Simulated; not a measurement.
input.yaml

```yaml
crystal:
  lattice:
    - [-1.941405075, 1.941405075, 3.194017375]
    - [1.941405075, -1.941405075, 3.194017375]
    - [1.941405075, 1.941405075, -3.194017375]
  atoms:
    - { symbol: Tl, position: [0.0, 0.0, 0.0] }
    - { symbol: F, position: [0.5, 0.5, 0.0] }
basis:
  ecutwfc: 420
kpoints:
  mp_grid: { grid: [10, 10, 10] }
hamiltonian:
  xc: pbe
scf:
  occupations: { method: gaussian, width: 0.02 }
output:
  forces: true
  stress: true
  eigenvalues: true
  populations: true
```

It can be run as
```bash
dft run input.yaml --threads 1 --pin off --backend cpu --events-out ev --progress --plain --runs-dir out  # memory cap (--max-ram) not shown
```

These are results of DFT PBE, scalar-relativistic, plane waves, PAW, not measurements.

Abridged output:

```
Pseudopotentials: kind: paw
Pseudopotential: Tl, paw, valence charge 13, recommended cutoff 420 eV (normal)
Pseudopotential: F, paw, valence charge 7, recommended cutoff 420 eV (normal)
Functional definition: PBE
Crystal: 2 atoms, lattice volume = 48.154 Å³
Basis set: ecut = 420 eV, 951 PW (Γ), exchange–correlation on 60×60×60 points (8 copies of the dense FFT grid, shifted against one another)
Bands: 14, of which v1, the nominal top of the filled ones, is band 10 counted from 1 (9 counted from 0)
Symmetry: 16 space group operations
Space group: I4/mmm (ITA 139), of the structure as read, at distance tolerance 3.6e-5 Å
k-points: 102 of 1000
Initial density: superposition of atomic densities (neutral atoms: chi_scale 0, normalization atom), corrected by the library's trained network
Initial wavefunctions: pseudopotential atomic-orbital guess
Functional: x = pbe(κ = 0.804, μ = 0.21951497), c = pbe(β = 0.06672455)
SCF iter   1: F=—  HF=-12253.088515 eV  |F-HF|=—  |Δ(HF+E_count)|=         —  Δρ=1.51e-3  dr2=5.05e-4  ethr=1.77e-3  ⟨swp⟩=6.0  Hψ=7682  notcnv=0
SCF iter   2: F=—  HF=-12253.087886 eV  |F-HF|=—  |Δ(HF+E_count)|=   6.29e-4  Δρ=1.04e-3  dr2=2.43e-4  ethr=2.53e-6  ⟨swp⟩=2.0  Hψ=3575  notcnv=0
SCF iter   3: F=—  HF=-12253.087871 eV  |F-HF|=—  |Δ(HF+E_count)|=   1.55e-5  Δρ=4.47e-4  dr2=3.44e-5  ethr=1.21e-6  ⟨swp⟩=2.0  Hψ=2452  notcnv=0
SCF iter   4: F=—  HF=-12253.087893 eV  |F-HF|=—  |Δ(HF+E_count)|=   2.19e-5  Δρ=1.29e-4  dr2=2.22e-6  ethr=1.72e-7  ⟨swp⟩=2.7  Hψ=2276  notcnv=0
SCF iter   5: F=—  HF=-12253.087897 eV  |F-HF|=—  |Δ(HF+E_count)|=   3.95e-6  Δρ=2.48e-5  dr2=1.07e-7  ethr=1.11e-8  ⟨swp⟩=2.1  Hψ=1892  notcnv=0
SCF iter   6: F=-12253.087897 eV  HF=-12253.087897 eV  |F-HF|=1.06e-9  |Δ(HF+E_count)|=   3.29e-7  Δρ=3.54e-6  dr2=6.10e-9  ethr=5.00e-10  ⟨swp⟩=5.0  Hψ=6105  notcnv=0
SCF 1 converged in 6 iterations: F = -12253.087897 eV  dr2 = 6.10e-9
SCF converged after 6 iterations
Free energy (F): -12253.087897 eV
Harris-Foulkes:  -12253.087897 eV  (|F-HF|=1.06e-9)
Internal energy: -12253.087897 eV  (E = F + TS)
E sigma→0 (E₀):  -12253.087897 eV
Fermi energy:    5.418477 eV
--- Per-component energies (eV) ---
  E_band       = -68.769801
  E_kinetic    = 537.009199
  E_local      = -1632.893690  (includes V_loc(G=0)·N_el)
  E_nonlocal   = 391.351195
  E_hartree    = 607.429040
  E_xc         = -310.989692
  E_vxc        = -244.447869  (∫ρ·V_xc dr)
  E_paw        = -10361.979350  (= ΣΔE_a)
  E_vpaw       = -334.645956  (= ΣTr[D̂ρ^β])
  E_aug_tail   = 0.002060  (compensation charges beyond the density's cutoff)
  E_ewald      = -1483.016659
  E_smearing   =  0.000000  (= −TS)
--- Forces (eV/Å), atoms counted from 1 ---
  atom   1  Tl     0.00000000     0.00000000     0.00000000
  atom   2  F      0.00000000     0.00000000     0.00000000
--- Stress (GPa, compression-positive) ---
        0.844409       0.000000       0.000000
        0.000000       0.844409       0.000000
        0.000000       0.000000      -1.661519
  P = ⅓ Tr σ = 0.0091 GPa (0.091 kbar)
--- Band table (eV; the first three rows and the last of 102) ---
  k-point 0: bands = ["-16.3565", "-5.1643", "-5.1308", "-5.1308", "-5.1265", "-4.9640", "-0.2960", "2.0027", "2.0027", "2.2799", "12.3219", "14.0193", "14.0193", "16.1734"]
  k-point 1: bands = ["-16.3482", "-5.1433", "-5.1392", "-5.1284", "-5.1258", "-4.9852", "-0.3664", "1.9710", "2.2735", "2.3607", "11.9630", "12.6995", "13.3149", "15.4543"]
  k-point 2: bands = ["-16.3296", "-5.1611", "-5.1365", "-5.1109", "-5.0855", "-5.0071", "-0.3634", "1.8750", "2.2435", "3.0339", "10.6413", "11.3013", "12.2952", "14.3194"]
  k-point 101: bands = ["-16.3252", "-5.2072", "-5.0983", "-5.0321", "-5.0321", "-4.9370", "1.3570", "1.3770", "1.8367", "1.8367", "7.4524", "11.9697", "11.9697", "13.9605"]
--- Löwdin populations: 2 sites ---
  site symbol q [e]
     0     Tl     12.4421
     1      F      7.5246
  spilling = 0.001665 (of n_electrons = 20.000000)
```

The run converged.

Spin–orbit coupling is left out, which can shift energies with elements as heavy as these.

Timing: the PBE single point behind this (2 atoms in its input) needed 3.9 s on one thread (processor not recorded). The program was a development build.
